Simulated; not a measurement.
Runs of the program on CuSiO3. The structure is orthorhombic, space group Pmma (No. 51). The conventional cell has a = 8.958 Å, b = 2.860 Å, c = 4.918 Å, α = 90.00°, β = 90.00°, γ = 90.00°. Cu (site symmetry 2/m) has 4 O at 1.93 Å as nearest neighbours. Around Si (site symmetry mm2) lie 4 O at 1.64 to 1.67 Å. Around O (site symmetry mm2) lie 2 Si at 1.67 Å. Around O (site symmetry m) lie 1 Si at 1.64 Å. The cell is a database's computed one.

```tsv
level	U	hubbard projectors	double counting	gap on the mesh (eV)	pressure (GPa)	relaxed volume (Å³/atom)
LDA+U	Cu d U = 6 eV	ortho-atomic (the default)	fll (the default)	none	0.0	11.03
LDA+U	Cu d U = 5 eV	ortho-atomic (the default)	fll (the default)	none	0.0	11.04
LDA+U	Cu d U = 3 eV	ortho-atomic (the default)	fll (the default)	none	0.0	11.04
LDA+U	Cu d U = 4 eV	ortho-atomic (the default)	fll (the default)	none	0.0	11.04
LDA+U	Cu d U = 2 eV	ortho-atomic (the default)	fll (the default)	none	0.0	11.05
LDA+U	Cu d U = 8 eV	ortho-atomic (the default)	fll (the default)	none	0.0	11.03
LDA+U	Cu d U = 1 eV	ortho-atomic (the default)	fll (the default)	none	0.0	11.07
LDA	-	-	-	none	0.0	(a)
```

Alike in all rows: task relaxation of cell and atoms; potentials or basis built-in PAW; no spin polarisation; cell relaxed; k mesh 3 × 9 × 6; cutoff (eV) 420; smearing fermi-dirac 0.05 eV.

Q: Estimate the missing entries.

A: (a) 11.08.

Caveats: the plane-wave basis is chosen anew once the cell has moved, so the energies of steps on either side of that aren't comparable; the run has no spin polarisation; the PAW data sets come from PBE, with cores solved anew for the run's functional, which leaves a small shift of forces and pressure; U without spin polarisation on a metal has little footing (some runs); semilocal functionals often make such compounds metallic where correlation or magnetic order opens a gap, which also shifts bond lengths (some runs).

A gap of «none» marks a metal or a gap under the smearing width.

Wall times with 10 atoms in the input: LDA cell relaxation, 71 s; LDA+U cell relaxation (7 runs), 85 s to 1.7 min each. They ran on 4 threads of Arm Neoverse V1. Launch command: `dft run input.yaml --threads 4 --pin off --max-ram 11264MiB --backend cpu --events-out ev --progress --plain --runs-dir out`. The times give a sense of scale, and aren't a controlled comparison. The hosts were shared with other jobs. The program was a development build.
